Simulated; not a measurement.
The system is Bi.

```
Bi
1.0
    -1.98143    1.98143    1.98143
     1.98143   -1.98143    1.98143
     1.98143    1.98143   -1.98143
Bi
1
Direct
  0.00000 0.00000 0.00000
```

This isn't the form of Bi at room conditions, which is rhombohedral.

Base run:

| Property | Result |
| --- | --- |
| Program | unnamed code |
| Functional | LDA |
| Potentials or basis | all-electron LAPW, scalar-relativistic |
| Cutoff | 160 eV |
| Density cutoff | 638 eV |
| Basis error allowed | 0.001 eV/atom |
| k mesh | 9 × 9 × 9 |
| Occupations | fermi-dirac, width 0.05 eV |
| Spin | no spin polarisation |

Its results: pressure -3.3 GPa.

After a change of settings the same cell gave: pressure 5.0 GPa. Which change was it?
A. functional from LDA to PBEsol
B. functional from LDA to BLYP
C. functional from LDA to r2SCAN
D. occupations from fermi-dirac, width 0.05 eV to gaussian, width 0.05 eV

B.

BLYP binds less tightly than LDA, so the same cell stands under more pressure.

Not every run made on this cell is shown here.

Time and hardware: 5 timed runs behind this needed 3.6 to 11 s of wall time each (median 4.5 s), on one thread of various Arm Neoverse and Intel Xeon processors. For example: LDA single point, 3.6 s; BLYP band structure, 11 s. This isn't a like-for-like benchmark. The hosts were shared, and the program was a development build.
